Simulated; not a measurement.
**From the elastic tensor of BAs at 7 GPa (stress–strain coefficients) to moduli and sound speeds**

The calculation used DFT PBE, scalar-relativistic, plane waves, PAW. Settings: 420 eV plane-wave cutoff, Γ-centred 12×12×6 mesh, fixed occupations. No spin polarisation.

It takes space group P6_3mc (No. 186, hexagonal). Conventional cell: a = 3.330 Å, b = 3.330 Å, c = 5.513 Å, α = 90.00°, β = 90.00°, γ = 120.00°. B (site symmetry 3m) is surrounded by 4 As at 2.04 to 2.06 Å. Around As (site symmetry 3m) lie 4 B at 2.04 to 2.06 Å.

Other phases may be more stable at this pressure.

Relaxed-ion constants (GPa, on the Cartesian axes of the calculation):
C11 = 361.9, C12 = 73.4, C13 = 39.3, C22 = 361.9, C23 = 39.3, C33 = 410.8, C44 = 112.0, C55 = 112.0, C66 = 144.2 GPa; the others vanish.

Density 5.379 g/cm³; 4 atoms in 52.93 Å³.

The values that follow are for a polycrystal of randomly turned grains, by Hill's mean where one number stands.

* Bulk modulus, Voigt / Reuss / Hill: 159.8 / 159.8 / 159.8 GPa
* Shear modulus, Voigt / Reuss / Hill: 139.2 / 134.5 / 136.8 GPa
* Young's modulus: 319 GPa
* Poisson ratio: 0.167
* Pugh ratio B/G: 1.17
* Universal anisotropy index: 0.17
* Longitudinal and transverse sound speeds: 7977 and 5044 m/s
* Debye temperature from the mean sound speed: 698 K

This wurtzite form isn't the usual stable structure of the compound at low pressure.

Cost: 1 run of about 10 core-minutes, on Intel Xeon Platinum 8259CL (Skylake/Cascade Lake) (shared hosts).